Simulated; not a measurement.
# Gradients around a point defect in MgF2 with Sc replacing Mg

Defect: Sc replacing Mg, cell charge +1, 36 atoms; a supercell of MgF2 (rutile type, P4_2/mnm) built from a computed structure from the Materials Project (it need not be an observed phase), with all atoms left at the host's positions.

Space group Pmmm (No. 47); a = 6.5269, b = 6.5269, c = 9.1434 Å.

| site | Wyckoff | site symmetry | x | y | z |
| --- | --- | --- | --- | --- | --- |
| Sc | 1b | mmm | 0.5000 | 0.0000 | 0.0000 |
| Mg2 | 2s | mm2 | 0.5000 | 0.0000 | 0.3333 |
| Mg4 | 1e | mmm | 0.0000 | 0.5000 | 0.0000 |
| Mg5 | 2r | mm2 | 0.0000 | 0.5000 | 0.3333 |
| Mg7 | 2q | mm2 | 0.0000 | 0.0000 | 0.8333 |
| Mg9 | 1c | mmm | 0.0000 | 0.0000 | 0.5000 |
| Mg10 | 2t | mm2 | 0.5000 | 0.5000 | 0.8333 |
| Mg12 | 1h | mmm | 0.5000 | 0.5000 | 0.5000 |
| F13 | 4w | .m. | 0.6971 | 0.0000 | 0.8333 |
| F15 | 2j | 2mm | 0.6971 | 0.0000 | 0.5000 |
| F16 | 4x | .m. | 0.1971 | 0.5000 | 0.8333 |
| F18 | 2l | 2mm | 0.1971 | 0.5000 | 0.5000 |
| F19 | 2o | m2m | 0.5000 | 0.6971 | 0.0000 |
| F20 | 4v | m.. | 0.5000 | 0.6971 | 0.3333 |
| F22 | 2m | m2m | 0.0000 | 0.1971 | 0.0000 |
| F23 | 4u | m.. | 0.0000 | 0.1971 | 0.3333 |

One atom of each set is listed.

All values are calculated (DFT, PBE, plane waves and PAW, scalar-relativistic, 420 eV cutoff, Γ-centred 3×3×2 k-points, Fermi–Dirac smearing 0.01 eV, cell charge +1), not measured.

V_zz is the principal component of the electric field gradient with the largest magnitude, η = (V_xx − V_yy)/V_zz and C_Q = eQV_zz/h.

Moments used: Q(45Sc) = -220.0 mb; Q(25Mg) = 199.4 mb. A dash for C_Q marks nuclei without such a moment.

The last gradient column comes from a run on the pure host: its own cell of 6 atoms at the same lattice, PBE, 7×7×11 k-points, atoms as given. Small differences can come from the two k-meshes. Its pressure is 5 GPa.

Task: What gradients do the nuclei at and around the defect feel?

Result: The run is not spin-polarised.

| site | atoms alike | distance (Å) | to the next image (Å) | V_zz (10²¹ V/m²) | η | C_Q (MHz) | V_zz (η) in the pure host |
| --- | --- | --- | --- | --- | --- | --- | --- |
| Sc | 1 | 0.00 | 6.53 | 2.67 | 0.42 | -14.2 | Mg 0.75 (0.19) |
| F19 | 2 | 1.98 | 4.55 | -4.47 | 0.52 | – | -4.87 (0.34) |
| F13 | 4 | 1.99 | 5.46 | -4.45 | 0.46 | – | -4.87 (0.34) |
| Mg2 | 2 | 3.05 | 6.10 | 0.83 | 0.61 | 3.99 | 0.75 (0.19) |
| F22 | 2 | 3.51 | 3.51 | -4.05 | 0.44 | – | -4.87 (0.34) |
| Mg7 | 2 | 3.60 | 3.60 | -0.83 | 0.06 | -3.99 | 0.75 (0.19) |
| Mg10 | 2 | 3.60 | 3.60 | 0.93 | 0.47 | 4.47 | 0.75 (0.19) |
| F20 | 4 | 3.63 | 5.48 | -5.21 | 0.28 | – | -4.87 (0.34) |
| F16 | 4 | 4.11 | 4.11 | -4.65 | 0.44 | – | -4.87 (0.34) |
| Mg4 | 1 | 4.62 | 4.62 | 0.69 | 0.66 | 3.31 | 0.75 (0.19) |
| F23 | 4 | 4.65 | 4.65 | -4.75 | 0.29 | – | -4.87 (0.34) |
| F15 | 2 | 4.75 | 4.75 | -5.18 | 0.16 | – | -4.87 (0.34) |
| Mg9 | 1 | 5.62 | 5.62 | 0.75 | 0.06 | 3.60 | 0.75 (0.19) |
| F18 | 2 | 5.95 | 5.95 | -4.93 | 0.30 | – | -4.87 (0.34) |

The nearest sites are listed, then the nearest (where missing) and the farthest of each element: 14 of 16 sites, with |V_zz| up to 0.83 on the others.

Against the pure host, among the host's own atoms, the gradient tensor moves most on F22 at 3.51 Å, by 0.82 along its most changed direction (V_zz from -4.87 to -4.05); on F18, the farthest listed (5.95 Å), it moves by 0.12. On Mg7 the largest value lies along another axis than in the host, so the two V_zz can't be compared directly.

The impurity has 6 F at 1.98–1.99 Å.

The defect repeats with the cell of 36 atoms, so it feels its images. F22, Mg7, Mg10, F16, Mg4, F23 and F15 and others lie about as near to a second image as to the first, so V_zz and η there (zeros too) aren't those beside a lone defect. A uniform background compensates the cell's charge. The cell keeps the host's lattice, and with the defect in it the PBE pressure is 8 GPa (in a charged cell this depends on the convention for the mean potential). The neighbours have not yet relaxed around the defect (largest force 1.4 eV/Å), and relaxing can change the values around it severalfold.

The run took 28 s of wall time (27 s of CPU time) and 0.96 GiB at its peak, on 1 thread of AMD EPYC 9R45 96-Core Processor (Zen 5) (x86_64; 16 cores open to the job, memory cap 3.0 GiB, no GPU), a shared host with a load of 0.6 a core.
